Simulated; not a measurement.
**SrTe (Pm-3m), trigonal deformation path**

The calculation used an electronic-structure code, DFT PBE, scalar-relativistic, plane waves, PAW. Settings: plane waves to 420 eV, k-mesh 10×10×10 (Γ-centred), Gaussian smearing 0.05 eV. No spin polarisation. Energies are free energies at this smearing, counted from the undisturbed cell; pressure is positive in compression.

Reference structure (as given, not relaxed at this level; it stands at -0.1 GPa; this CsCl-type form isn't the usual structure):

```
Sr Te
1.0
     4.08792    0.00000    0.00000
     0.00000    4.08792    0.00000
     0.00000    0.00000    4.08792
Sr Te
1 1
Cartesian
  0.0000 0.0000 0.0000
  2.0440 2.0440 2.0440
```

At fixed volume and fractional coordinates, lengths along (0.577, 0.577, 0.577) are scaled against those across it; ρ is that ratio over its starting value. At ρ = 2.000 the cell becomes cubic (Fm-3m), and there the slope of the energy vanishes by symmetry.

| ρ | ΔE (meV/atom) |
| --- | --- |
| 0.500 | 4935.6 |
| 0.600 | 1885.6 |
| 0.710 | 485.0 |
| 0.850 | 45.1 |
| 0.930 | 4.7 |
| 1.000 | 0.0 |
| 1.080 | 0.4 |
| 1.200 | -8.0 |
| 1.410 | -58.9 |
| 1.700 | -153.1 |
| 2.000 | -195.6 |

Predict the pressure (GPa) at each point.

```
    ρ  pressure (GPa)
0.500            47.9
0.600            26.8
0.710             9.3
0.850             1.4
0.930             0.2
1.000            -0.1
1.080             0.1
1.200             0.8
1.410             2.4
1.700             3.8
2.000             4.2
```

Run times: 11 of the runs behind this (PBE single point; inputs of 2 atoms) took 1.9 to 4.5 s of wall time each (median 4.4 s), on one thread (processor not recorded). The program was a development build.
